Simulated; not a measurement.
The system is EuCd2P2.

```xyz
5
Lattice="4.3397 0.0000 0.0000 -2.1699 3.7583 0.0000 0.0000 0.0000 7.1326" Properties=species:S:1:pos:R:3 pbc="T T T"
Eu    0.0000    0.0000    0.0000
Cd    0.0000    2.5055    4.5535
Cd    2.1699    1.2528    2.5791
P     0.0000    2.5055    1.7620
P     2.1699    1.2528    5.3707
```

The cell is a database's computed one.

- Program: an electronic-structure code
- Task: relaxation of cell and atoms
- Functional: PBE
- Dispersion: D4
- Potentials or basis: built-in PAW
- Cutoff: 420 eV (not typed: the program's choice for these potentials)
- k mesh: 7 × 7 × 4
- Occupations: fermi-dirac, width 0.05 eV
- Spin: collinear spin, ferromagnetic start
- Starting moments: [7.0, 0.0, 0.0, 0.0, 0.0] μB

At the start: volume 23.27 Å³/atom.

**Question.** Where does the relaxation end?

**Answer.** It ends after 5 steps and the volume is 22.36 Å³/atom (-3.9 %); space group P-3m1 (No. 164, to 0.05 Å); moment 6.99 μB per cell.

Step by step:
```tsv
step	energy change (eV)	largest force (eV/Å)	volume (Å³)
1	0.0000	0.1413	116.33
2	-0.0335	0.0877	110.28
3	-0.0384	0.0071	111.96
4	-0.0385	0.0024	111.82
5	-0.0369	0.0025	111.82
```

Final structure:
```yaml
crystal:
  lattice:
    - [4.30595, 0.00000, 0.00000]
    - [-2.15297, 3.72906, 0.00000]
    - [0.00000, 0.00000, 6.96376]
  atoms:
    - { symbol: Eu, position: [0.00000, 0.00000, 0.00000] }
    - { symbol: Cd, position: [0.33333, 0.66667, 0.63903] }
    - { symbol: Cd, position: [0.66667, 0.33333, 0.36097] }
    - { symbol: P, position: [0.33333, 0.66667, 0.24104] }
    - { symbol: P, position: [0.66667, 0.33333, 0.75896] }
```

Caveat: the plane-wave basis is chosen anew once the cell has moved, so the energies of steps on either side of that aren't comparable; a cell with one magnetic atom can't hold antiferromagnetic order, which such compounds often take; without U or exact exchange the f levels are misplaced, which can close gaps and shift moments and volumes.

Cost: the PBE+D4 cell relaxation behind this (5 atoms in its input) took 26 s (wall time) on 2 threads of Intel Xeon 6975P-C (Granite Rapids), with a peak memory of 0.68 GiB. Launch command: `dft run input.yaml --threads 2 --pin off --max-ram 5632MiB --backend cpu --events-out ev --progress --plain --runs-dir out`. The host was shared, and the program was a development build.
